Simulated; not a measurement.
**GaSe: further runs on the relaxed cell**

An exercise on one series of results from a longer session: the logs are not shown, and one member is left open.

Program: an electronic-structure code. Level of theory: DFT PBE+D3(BJ), scalar-relativistic, plane waves, PAW. These are calculated values, not measurements.

2 further runs of the same task are left out: 2 set aside as unsound or not needed.

**The starting structure**

It takes space group R3m (No. 160, trigonal). Conventional cell: a = 3.772 Å, b = 3.772 Å, c = 23.803 Å, α = 90.00°, β = 90.00°, γ = 120.00°. Around Ga (site symmetry 3m) lie 1 Ga at 2.44 Å and 3 Se at 2.47 Å. Ga (site symmetry 3m) has 1 Ga at 2.44 Å and 3 Se at 2.48 Å as nearest neighbours. Around Se (site symmetry 3m) lie 3 Ga at 2.47 Å. Se (site symmetry 3m) is surrounded by 3 Ga at 2.48 Å.

As a file:

```cif
data_structure
_symmetry_space_group_name_H-M 'P 1'
_symmetry_Int_Tables_number 1
_cell_length_a 8.2278
_cell_length_b 8.2278
_cell_length_c 8.2278
_cell_angle_alpha 26.506
_cell_angle_beta 26.506
_cell_angle_gamma 26.506
_cell_volume 97.79
loop_
_atom_site_label
_atom_site_type_symbol
_atom_site_fract_x
_atom_site_fract_y
_atom_site_fract_z
_atom_site_occupancy
Ga1 Ga 0.94848 0.94848 0.94848 1
Ga2 Ga 0.05114 0.05114 0.05114 1
Se1 Se 0.23246 0.23246 0.23246 1
Se2 Se 0.43391 0.43391 0.43391 1
```

It goes back to an entry of the Materials Project, which need not be the stable form.

This cell was relaxed beforehand with the same method: volume 24.45 Å³/atom, gap on the mesh 0.96 eV.

Set-up of the first run:

Contents of input.yaml:

```yaml
crystal:
  lattice:
    - [1.8862493833, 1.0890265892, 7.9343119166]
    - [-1.8862493833, 1.0890265892, 7.9343119166]
    - [0.0, -2.1780531784, 7.9343119166]
  atoms:
    - { symbol: Ga, position: [0.9484836672, 0.9484836672, 0.9484836672] }
    - { symbol: Ga, position: [0.0511394432, 0.0511394432, 0.0511394432] }
    - { symbol: Se, position: [0.2324627217, 0.2324627217, 0.2324627217] }
    - { symbol: Se, position: [0.4339141678, 0.4339141678, 0.4339141678] }
basis:
  ecutwfc: 420
kpoints:
  mp_grid: { grid: [9, 9, 9] }
hamiltonian:
  xc: pbesol
scf:
  occupations: { method: gaussian, width: 0.02 }
output:
  forces: true
  stress: true
  eigenvalues: true
relax:
  adjacent_minimum: "off"
  f_tol: 0.005
  max_steps: 50
  cell: { stress_tol: 0.05 }
```

Run with:

```bash
$ dft run input.yaml --threads 2 --pin off --max-ram 5120MiB --backend cpu --events-out ev --progress --plain --runs-dir out
```

Among the steps run: The cell under PBEsol; Relaxing with PBE; The cell under LDA.

One table of the session follows, with a row left open; its other results are not shown here.

It belongs to the step «One structure, several functionals». 

```
functional  a (Å)  b (Å)  c (Å)  volume (Å³/atom)  gap on the mesh (eV)
PBE+D3(BJ)  8.228  8.228  8.228             24.45                  0.96
    PBEsol  8.444  8.444  8.444             24.81                  1.14
       PBE      ?      ?      ?                 ?                     ?
       LDA  8.108  8.108  8.108             23.35                  0.96
```

Estimate the missing values for PBE.

The run gave: a (Å): 9.407; b (Å): 9.407; c (Å): 9.407; volume (Å³/atom): 28.83; gap on the mesh (eV): 1.38. In the column «a (Å)» it is the highest.

Wall times with 4 atoms in the input, where recorded: PBE+D3(BJ) cell relaxation, 37 s; LDA cell relaxation, 1.9 min; PBEsol cell relaxation, 2.5 min; PBE cell relaxation, 7.2 min. They ran on 2 threads of Arm Neoverse V1 or Intel Xeon at 2.7 GHz. Each time covers all that its run computed. The hosts were shared with other jobs. The program was a development build.
